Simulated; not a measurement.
# YbI2: the effect of functional

Crystal: YbI2.

```
Yb I
1.0
     4.49570    0.00000    0.00000
    -2.24785    3.89339    0.00000
     0.00000    0.00000    7.69703
Yb I
1 2
Direct
  0.00000 0.00000 0.00000
  0.66667 0.33333 0.23088
  0.33333 0.66667 0.76912
```

The cell comes from a database or a generator and needn't be the stable form of this composition.

Alike in all runs:

```yaml
Program: an electronic-structure code
Task: projected density of states
Potentials_or_basis: built-in PAW
k_mesh: 4 × 4 × 2
Occupations: fermi-dirac, width 0.05 eV
Spin: collinear spin, ferromagnetic start
Starting_moments: "[1.0, 0.0, 0.0] μB"
```

```csv
functional,cutoff,gap on the mesh (eV),pressure (GPa),largest force (eV/Å)
LDA,420 eV (not typed: the program's choice for these potentials),0.87,-2.3,0.34
PBEsol,420 eV (not typed: the program's choice for these potentials),0.85,-1.2,0.19
r2SCAN,500 eV (not typed: the program's choice for these potentials),?,?,?
```

Q: What does the run with functional r2SCAN give?

A: gap on the mesh 1.06 eV; pressure -0.3 GPa; largest force 0.02 eV/Å.

Caveats: spin-orbit coupling is left out, which moves the levels of the heavy elements; without U or exact exchange the f levels are misplaced, which can shift volumes; the PAW data sets come from PBE, with cores solved anew for the run's functional, which leaves a small shift of forces and pressure; the density of states is complete only up to the lowest level of the last band computed; the starting moments weren't kept; this functional lacks dispersion, which binds the layers, so the pressure and a relaxed spacing across them are unreliable (some runs); the magnetic or orbital state may not be the lowest (some runs).

A k mesh can miss the band edges.

Cost: 3 timed runs behind this (inputs of 3 atoms) needed 6.8 to 18 s of wall time each, on 2 threads of Arm Neoverse V2. Launch command: `dft run input.yaml --threads 2 --pin off --max-ram 5632MiB --backend cpu --events-out ev --progress --plain --runs-dir out`. The hosts were shared with other jobs. The program was a development build.
